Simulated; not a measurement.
# KOsF6: input and output of an SCF run

System: KOsF6, the coordinates of a database entry, unrelaxed (space group R-3); the cell holds 8 atoms. Forces or pressure are large there, so the entry is far from the computed equilibrium and may be faulty or of a sample under other conditions, or the chosen U doesn't suit it. Source: COD entry 4031639, which need not be the ambient phase.

Method: DFT, PBE+U, PAW, plane waves, scalar-relativistic.

Input:

```yaml
crystal:
  lattice:
    - [3.74322851, 2.16115399, 2.49554485]
    - [-3.74322851, 2.16115399, 2.49554485]
    - [0.0, -4.32230798, 2.49554485]
  atoms:
    - { symbol: Os, position: [0.0, 0.0, 0.0], spin: 5.0 }
    - { symbol: F, position: [0.283, 0.897, 0.211] }
    - { symbol: F, position: [0.897, 0.211, 0.283] }
    - { symbol: F, position: [0.211, 0.283, 0.897] }
    - { symbol: F, position: [0.717, 0.103, 0.789] }
    - { symbol: F, position: [0.103, 0.789, 0.717] }
    - { symbol: F, position: [0.789, 0.717, 0.103] }
    - { symbol: K, position: [0.5, 0.5, 0.5] }
magnetization:
  spin_polarized: true
  initial_magnetization: 5
  spin_locking: { lock_magnetization: hard }
hamiltonian:
  xc: pbe
  pseudopotentials: { kind: paw }
  hubbard: { sites: [{ species: Os, l: d, u_eff: 1.1 }] }
basis:
  ecutwfc: 420
kpoints:
  mp_grid: { grid: [5, 5, 5] }
scf:
  occupations: { method: fermi_dirac, width: 0.02 }
  lower_state_search: "off"
  max_iter: 150
output:
  forces: true
  stress: true
```

What the program printed (shortened):

```
Warning: output.stress: scf.convergence.dr2_threshold = 1e-7 eV (the SCF's general default) is looser than the 8e-10 eV advised for a printed stress (1e-10 eV for each atom of the cell: 8). [...]
Os: projections on atomic orbitals take those of the free atom [Kr 4d10 4f14] 5s2 5p6 5d6 6s2, of charge +0.00 (hamiltonian.pseudopotentials.projection_atoms); the dataset's partial waves leave at most 7.8e-5 of an orbital's norm unspanned inside its sphere
F: projections on atomic orbitals take those of the free atom [He] 2s2 2p5, of charge +0.00 (hamiltonian.pseudopotentials.projection_atoms); the dataset's partial waves leave at most 1.6e-8 of an orbital's norm unspanned inside its sphere
K: projections on atomic orbitals take those of the free atom [Ne] 3s2 3p6 4s1, of charge +0.00 (hamiltonian.pseudopotentials.projection_atoms); the dataset's partial waves leave at most 2.3e-7 of an orbital's norm unspanned inside its sphere
Pseudopotentials: kind: paw
Pseudopotential: Os, paw, valence charge 16, recommended cutoff 420 eV (normal), Os.paw
Pseudopotential: F, paw, valence charge 7, recommended cutoff 420 eV (normal), F.paw
Pseudopotential: K, paw, valence charge 9, recommended cutoff 420 eV (normal), K.paw
Functional definition: PBE
Crystal: 8 atoms, lattice volume = 121.129 Å³
Basis set: ecut = 420 eV, 2361 PW (Γ), exchange–correlation on 72×72×72 points (8 copies of the dense FFT grid, shifted against one another)
Bands: 44, of which v1, the nominal top of the filled ones, is band 34 counted from 1 (33 counted from 0)
Symmetry: 6 space group operations
Space group: R-3 (ITA 148), of the structure as read, at distance tolerance 4.9e-5 Å
Magnetic group: BNS 148.17 (UNI 1247), of the structure as read, at distance tolerance 4.9e-5 Å
k-points: 23 of 125
Non-local potential: Os, projectors of the file, l = 0: 3, l = 1: 2, l = 2: 2, l = 3: 1
Non-local potential: F, projectors of the file, l = 0: 2, l = 1: 2, l = 2: 1
Non-local potential: K, projectors of the file, l = 0: 3, l = 1: 2, l = 2: 2
Initial density: superposition of atomic densities (chi_scale 0.1, normalization cell, long waves kept (reshape's long-wave potential 0.02 eV rms))
Starting moments: Σ|m| = 5 μB on 1 of 8 sites
Initial wavefunctions: pseudopotential atomic-orbital guess
Functional: x = pbe(κ = 0.804, μ = 0.2195149727645171), c = pbe(β = 0.06672455060314922)
SCF iter   1: F=—  HF=-17766.757849 eV  |F-HF|=—  |Δ(HF+E_count)|=         —  Δρ=1.06e-1 (↑4.10e-2 ↓1.06e-1)  dr2=1.43e1  dr2_m=4.34e0  M=5.000 μB ∫|m|=5.000 μB  β_m=0.30  ethr=3.10e-3  ⟨swp⟩=8.3  Hψ=8905  notcnv=0
preconditioner: auto → Kerker (q_TF=auto, 2.472 Å⁻¹)  [metal: Δε(μ)=0.010 eV  Ē_g=11.545 eV  σ=0.020 eV  W_gap=0.13  n_scr=24 (ndim 8)  ℏωp=22.6 eV  f_vac=0.111  D(μ)=12.55/eV (n_scr^D=182)]
spin=Collinear: Kerker preconditioning applied to the charge; magnetization (m = ρ↑ − ρ↓) channel mixes plain (no charge-response kernel on spin).
SCF iter   2: F=—  HF=-17764.663365 eV  |F-HF|=—  |Δ(HF+E_count)|=    2.09e0  Δρ=6.37e-2 (↑3.41e-2 ↓6.37e-2)  dr2=5.14e0  dr2_m=2.14e0  M=5.000 μB ∫|m|=5.000 μB  β_m=0.53  ethr=3.10e-3  ⟨swp⟩=2.4  Hψ=3963  notcnv=0  defer=138
SCF iter   3: F=—  HF=-17763.637680 eV  |F-HF|=—  |Δ(HF+E_count)|=    1.03e0  Δρ=1.66e-2 (↑1.56e-2 ↓1.66e-2)  dr2=1.22e0  dr2_m=2.03e-1  M=5.000 μB ∫|m|=5.001 μB  β_m=0.67  ethr=3.10e-3  ⟨swp⟩=3.3  Hψ=4841  notcnv=0  defer=166
SCF iter   4: F=—  HF=-17763.265776 eV  |F-HF|=—  |Δ(HF+E_count)|=   3.72e-1  Δρ=5.33e-3 (↑5.23e-3 ↓5.33e-3)  dr2=4.16e-1  dr2_m=2.51e-3  M=5.000 μB ∫|m|=5.002 μB  β_m=0.83  ethr=1.82e-3  ⟨swp⟩=3.1  Hψ=3676  notcnv=0  defer=169
SCF iter   5: F=—  HF=-17763.118773 eV  |F-HF|=—  |Δ(HF+E_count)|=   1.47e-1  Δρ=2.75e-3 (↑2.75e-3 ↓2.62e-3)  dr2=9.71e-2  dr2_m=1.55e-3  M=5.000 μB ∫|m|=5.002 μB  β_m=0.92  ethr=6.21e-4  ⟨swp⟩=3.3  Hψ=2455  notcnv=0  defer=173
SCF iter   6: F=—  HF=-17763.086845 eV  |F-HF|=—  |Δ(HF+E_count)|=   3.19e-2  Δρ=8.68e-4 (↑7.16e-4 ↓8.68e-4)  dr2=2.79e-3  dr2_m=2.56e-4  M=5.000 μB ∫|m|=5.002 μB  β_m=0.96  ethr=1.45e-4  ⟨swp⟩=4.0  Hψ=3568  notcnv=0  defer=174
SCF iter   7: F=—  HF=-17763.088895 eV  |F-HF|=—  |Δ(HF+E_count)|=   2.05e-3  Δρ=1.72e-4 (↑1.72e-4 ↓1.61e-4)  dr2=1.69e-4  dr2_m=2.25e-6  M=5.000 μB ∫|m|=5.002 μB  β_m=0.98  ethr=4.16e-6  ⟨swp⟩=2.5  Hψ=3334  notcnv=0  defer=172
SCF iter   8: F=—  HF=-17763.089104 eV  |F-HF|=—  |Δ(HF+E_count)|=   2.09e-4  Δρ=5.83e-5 (↑4.83e-5 ↓5.83e-5)  dr2=1.60e-5  dr2_m=6.79e-7  M=5.000 μB ∫|m|=5.002 μB  β_m=0.99  ethr=2.52e-7  ⟨swp⟩=2.0  Hψ=3164  notcnv=0  defer=172
SCF iter   9: F=—  HF=-17763.089121 eV  |F-HF|=—  |Δ(HF+E_count)|=   1.71e-5  Δρ=1.40e-5 (↑1.40e-5 ↓1.31e-5)  dr2=1.27e-6  dr2_m=2.04e-8  M=5.000 μB ∫|m|=5.002 μB  β_m=0.99  ethr=2.39e-8  ⟨swp⟩=2.2  Hψ=3138  notcnv=0  defer=172
SCF iter  10: F=-17763.089122 eV  HF=-17763.089122 eV  |F-HF|=9.46e-8  |Δ(HF+E_count)|=   1.12e-6  Δρ=5.32e-6 (↑4.10e-6 ↓5.32e-6)  dr2=8.59e-8  dr2_m=4.59e-9  M=5.000 μB ∫|m|=5.002 μB  ethr=1.49e-10  ⟨swp⟩=2.8  Hψ=6741  notcnv=0
the last iteration of the SCF fills more bands at one k-point than at another: 35 at σ=↑ k=2 and 37 at σ=↑ k=14; 30 at σ=↓ k=12 and 32 at σ=↓ k=21 (a band counts as filled where it holds over half of its capacity, the bands of one level by their mean; [...]
SCF 1 converged in 10 iterations: F = -17763.089122 eV  dr2 = 8.59e-8
  greatest PAW one-centre occupation: 1.003 electrons in one spin orbital (limit 2), on the Os atom at site 0 (counted from 0), in its partial waves of l = 1
SCF converged after 10 iterations
Stability checked in part: among states of this total moment the steps that led to this state did not find it unstable. No probe was made; neither looks for a lower state of another moment (fixed_total_moment; see scf.lower_state_search)
Magnetization: 5.0000 μB (36.0000 up, 31.0000 down)
Absolute magnetization: 5.0030 μB (∫|ρ↑−ρ↓|, with the PAW one-centre terms)
Spin contamination: 0.0066 ħ² per cell (⟨S²⟩ above its minimum at these occupations)
Per-site moments (μB) at R_I (Å): [(1.6796, 0.7508), (0.2888, 0.7508), (0.2888, 0.7508), (0.2888, 0.7508), (0.2888, 0.7508), (0.2888, 0.7508), (0.2888, 0.7508), (0.0234, 1.1696)]
Free energy (F): -17763.089122 eV
Harris-Foulkes:  -17763.089122 eV  (|F-HF|=9.46e-8)
Internal energy: -17763.070649 eV  (E = F + TS)
E sigma→0 (E₀):  -17763.079885 eV
Entropy (-TS):   -0.018473 eV (-2.309 meV/atom)
Fermi energy:    5.257991 (↑ 9.639193, ↓ 0.876788) eV
--- Per-component energies (eV) ---
  E_band       = -759.874145
  E_kinetic    = 2067.000265
  E_local      = -7094.405722  (includes V_loc(G=0)·N_el)
  E_nonlocal   = 458.359597
  E_hartree    = 2753.840733
  E_xc         = -878.540353
  E_vxc        = -1059.621977  (∫ρ·V_xc dr)
  E_hubbard    = 0.838551  (on-site DFT+U / exact-exchange correction)
  E_vhub       = -1.426778  (the Hubbard potential's part of the band-sum identity)
  E_paw        = -10999.534049  (= ΣΔE_a)
  E_vpaw       = -637.473334  (= ΣTr[D̂ρ^β])
  E_aug_tail   = 0.012049  (compensation charges beyond the density's cutoff)
  E_ewald      = -4070.641719
  E_smearing   = -0.018473  (= −TS)
  E_closure    = -0.000000  (closes the sum)
  Σ components = -17763.089122   (vs F -17763.089122, Δ=0.00e0)
--- Forces (eV/Å), atoms counted from 1 ---
  atom   1  Os     0.00000000    -0.00000000     0.00000000
  atom   2  F      4.77094708    -1.76216454     3.57059694
  atom   3  F     -3.91155280    -3.25067910     3.57059694
  atom   4  F     -0.85939428     5.01284364     3.57059694
  atom   5  F     -4.77094708     1.76216454    -3.57059694
  atom   6  F      3.91155280     3.25067910    -3.57059694
  atom   7  F      0.85939428    -5.01284364    -3.57059694
  atom   8  K      0.00000000     0.00000000     0.00000000
  max |Σ_I F_I| component: 8.88e-16 eV/Å
--- Stress (GPa, compression-positive) ---
       33.031730      -0.000001       0.000000
        0.000001      33.031730      -0.000000
        0.000000      -0.000000      30.059895
  P = ⅓ Tr σ = 32.0411 GPa (320.411 kbar)
```

A static U favours moments and orbital order; the result depends on U and need not be the measured state. For a metal this mesh leaves errors of several meV/atom.

The run took 12 s on 2 threads of Intel(R) Xeon(R) Platinum 8259CL CPU @ 2.50GHz, on a shared host, peak memory 0.76 GiB.
